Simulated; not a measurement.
TiNb under changes of volume

One of the cells (17.673 Å³/atom); the others are scaled copies at fixed shape and fractional positions:

```
Nb Ti
1.0
     1.64100   -2.31805    0.00000
     1.64100    2.31805    0.00000
     0.00000    0.00000    4.64595
Nb Ti
1 1
Direct
  0.00000 0.00000 0.00000
  0.50000 0.50000 0.50000
```

The cell comes from a database or a generator and needn't be the stable form of this composition.

```yaml
Program: an electronic-structure code
Functional: r2SCAN
Potentials_or_basis: all-electron LAPW, scalar-relativistic
Cutoff: 228 eV (chosen from the basis error)
Basis_error_allowed: 0.001 eV/atom
k_mesh: 10 × 10 × 6
Occupations: fermi-dirac, width 0.05 eV
Spin: no spin polarisation
```

| volume (Å³/atom) | energy over the lowest point (meV/atom) | pressure (GPa) |
| --- | --- | --- |
| 16.612 | ? | ? |
| 16.966 | 6.55 | 4.6 |
| 17.319 | 0.00 | 1.5 |
| 17.673 | 0.01 | -1.4 |
| 18.026 | 6.04 | -4.0 |
| 18.380 | 17.58 | -6.4 |
| 18.733 | 34.17 | -8.5 |

Q: What does the run at 16.612 Å³/atom give?

A: Energy over the lowest point 20.24 meV/atom; pressure 8.0 GPa.

Worked out: A Birch-Murnaghan fit of order 3 (a polynomial in V^(-2/3)) to the other rows has its minimum at 17.49 Å³/atom with B0 = V·E''(V) = 141 GPa and B' = 3.3 at fixed shape and positions, which overstates the stiffness. It gives 20.29 meV/atom at 16.612 Å³/atom, against the run's 20.24, and -dE/dV = 7.9 GPa, against 8.0.

Energies are extrapolated to zero smearing.

Cost: 6 timed runs behind this (r2SCAN single point; inputs of 2 atoms) took 27 to 29 s of wall time each (median 28 s), on one thread of Intel Xeon Platinum 8375C (Ice Lake). Launch command: `dft run input.yaml --threads 1 --pin off --max-ram 3072MiB --backend cpu --events-out ev --progress --plain --runs-dir out`. The hosts were shared, so the times are rough. The program was a development build.
